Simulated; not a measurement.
Runs of the program on MnSe. It takes space group Fm-3m (No. 225, cubic). The conventional cell has a = 5.469 Å, b = 5.469 Å, c = 5.469 Å, α = 90.00°, β = 90.00°, γ = 90.00°. Se (site symmetry m-3m) is surrounded by 6 Mn at 2.73 Å. Around Mn (site symmetry m-3m) lie 6 Se at 2.73 Å. The cell is a database's computed one.

| task | level | spin | cell | k mesh | cutoff (eV) | points for each segment of the path | mesh quality | gap on the mesh (eV) | pressure (GPa) | moment (μB) | relaxed volume (Å³/atom) |
| --- | --- | --- | --- | --- | --- | --- | --- | --- | --- | --- | --- |
| relaxation of cell and atoms | PBE0 | collinear, ferromagnetic start | relaxed | 4 × 4 × 4 | 420 | - | coarse | 1.77 | 0.0 | 5.00 | (b) |
| relaxation of cell and atoms | revPBE+D3(BJ) | collinear, ferromagnetic start | relaxed | 8 × 8 × 8 | 420 | - | not flagged | none | 0.0 | 4.57 | 18.13 |
| band structure | PBEsol0 | collinear, ferromagnetic start | as given | 4 × 4 × 4 | 420 | 4 | coarse | 1.65 | -1.1 | 5.00 | - |
| single point | PBE0 | non-collinear, ferromagnetic start, SOC | as given | 4 × 4 × 4 | 420 | - | coarse | 1.64 | 1.3 | - | - |
| band structure | r2SCAN | non-collinear, ferromagnetic start, SOC | as given | 6 × 6 × 6 | 500 | 14 | not flagged | none | -0.1 | (a) | - |
| band structure | PBE0 | collinear, ferromagnetic start | as given | 4 × 4 × 4 | 420 | 4 | coarse | 1.71 | 1.3 | 5.00 | - |
| relaxation of cell and atoms | RPBE+D4 | collinear, ferromagnetic start | relaxed | 8 × 8 × 8 | 420 | - | not flagged | - | 0.0 | 4.61 | 18.40 |
| relaxation of cell and atoms | RPBE+D3(BJ) | collinear, ferromagnetic start | relaxed | 8 × 8 × 8 | 420 | - | not flagged | none | 0.0 | 4.34 | 17.10 |

Alike in all rows: potentials or basis built-in PAW; smearing fermi-dirac 0.05 eV.

Problem. Estimate the missing entries.

Solution. (a) 4.98; (b) 20.81.

Caveats: some runs use coarse meshes; the PAW data sets come from PBE, with cores solved anew for the run's functional, which leaves a small shift of forces and pressure; a cell with one magnetic atom can't hold antiferromagnetic order, which such compounds often take (some runs); the magnetic or orbital state may not be the lowest (some runs); the plane-wave basis is chosen anew once the cell has moved, so the energies of steps on either side of that aren't comparable (some runs); semilocal functionals often make such compounds metallic where correlation or magnetic order opens a gap, which also shifts bond lengths (some runs); the thresholds are loose for stress (some runs); pairwise dispersion overbinds metals, which lowers pressure and volume (some runs).

A k mesh can miss the band edges, and rows without SOC leave out spin-orbit coupling on Se.

A gap of «none» marks a metal or a gap under the smearing width.

Runs at the PBE level aren't shown here.

Cost: 8 timed runs behind this (inputs of 2 atoms) took 13 s to 3.6 min of wall time each (median 73 s), on 2 threads of Arm Neoverse N1 or Arm Neoverse V1. Among them: revPBE+D3(BJ) cell relaxation, 13 s; RPBE+D4 cell relaxation, 15 s; PBE0 cell relaxation, 67 s; r2SCAN band structure with spin-orbit coupling, 79 s; PBEsol0 band structure, 3.3 min; PBE0 band structure, 3.6 min. Launch command: `dft run input.yaml --threads 2 --pin off --max-ram 5632MiB --backend cpu --events-out ev --progress --plain --runs-dir out`. This isn't a like-for-like benchmark. The hosts were shared, so the times are rough. The program was a development build.
